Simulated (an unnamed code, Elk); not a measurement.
HgPt: Kohn–Sham core eigenvalues

```yaml
crystal:
  lattice:
    - [3.02366, 0.00000, 0.00000]
    - [0.00000, 3.02366, 0.00000]
    - [0.00000, 0.00000, 3.98766]
  atoms:
    - { symbol: Hg, position: [0.00000, 0.00000, 0.00000] }
    - { symbol: Pt, position: [0.50000, 0.50000, 0.50000] }
```

Atom numbers follow the list: Hg1, Pt2.

Structure from Materials Project entry mp-623 (possibly hypothetical), not relaxed further.

Method: DFT, PBE, all-electron APW+lo, Dirac cores, scalar-relativistic bands in Elk 11.2.3 with local patches.

Numerical set-up: a Γ-centred 11×11×8 k mesh, Fermi–Dirac smearing of 0.0816 eV, R·Kmax = 8 on the mean sphere radius, lmax = 10, no spin polarisation; the unnamed code's LAPW agrees with Elk's plain run of this crystal in finding no gap (where the two part, Elk's levels and gaps are left out).

Levels are Kohn–Sham eigenvalues in eV below the Fermi level. Cores are solved by the Dirac equation on point nuclei, without Breit or QED terms; the bands are scalar-relativistic. These are initial-state values: measured binding energies are usually larger (except deep s levels of the heaviest atoms), while splittings and shifts carry over better.

Hg1 (sphere radius 2.55 bohr, 78.38 e inside): 1s 83046.8, 2s 14704.2, 2p1/2 14105.2, 2p3/2 12157.0, 3s 3487.0, 3p1/2 3217.8, 3p3/2 2786.2, 3d3/2 2341.7, 3d5/2 2249.3, 4s 764.63, 4p1/2 649.29, 4p3/2 545.08, 4d3/2 356.90, 4d5/2 337.47, 4f5/2 95.32, 4f7/2 91.12, 5s 115.03
Pt2 (sphere radius 2.55 bohr, 76.54 e inside): 1s 78312.3, 2s 13744.0, 2p1/2 13170.7, 2p3/2 11441.4, 3s 3225.5, 3p1/2 2968.6, 3p3/2 2588.4, 3d3/2 2161.6, 3d5/2 2079.7, 4s 690.26, 4p1/2 581.34, 4p3/2 490.79, 4d3/2 312.63, 4d5/2 295.79, 5s 97.74

Problem. What are the spin–orbit splittings of the core shells of Pt2?

Solution. 2p 1729.3 eV, 3p 380.2 eV, 3d 81.9 eV, 4p 90.6 eV, 4d 16.8 eV.

Shifts from these values (positive: deeper below the Fermi level) under changes of the run:

| change | Hg1 1s (eV) | Hg1 5s (eV) | Pt2 1s (eV) | Pt2 5s (eV) |
| --- | --- | --- | --- | --- |
| volume scaled by 1.03 | -0.07 | -0.09 | -0.06 | -0.08 |
| functional LDA | ? | +0.09 | ? | +0.11 |

Problem. Give the missing entry: row "functional LDA", column "Hg1 1s (eV)".

Solution. -66.30.

Problem. Give the missing entry: row "functional LDA", column "Pt2 1s (eV)".

Solution. -63.59.

Wall-clock times with 2 atoms in the input: unnamed code, 43 s on one thread of Intel Xeon 6975P-C (Granite Rapids). Time covers all that its run computed. Some hosts were shared, and the unnamed code was a development build.
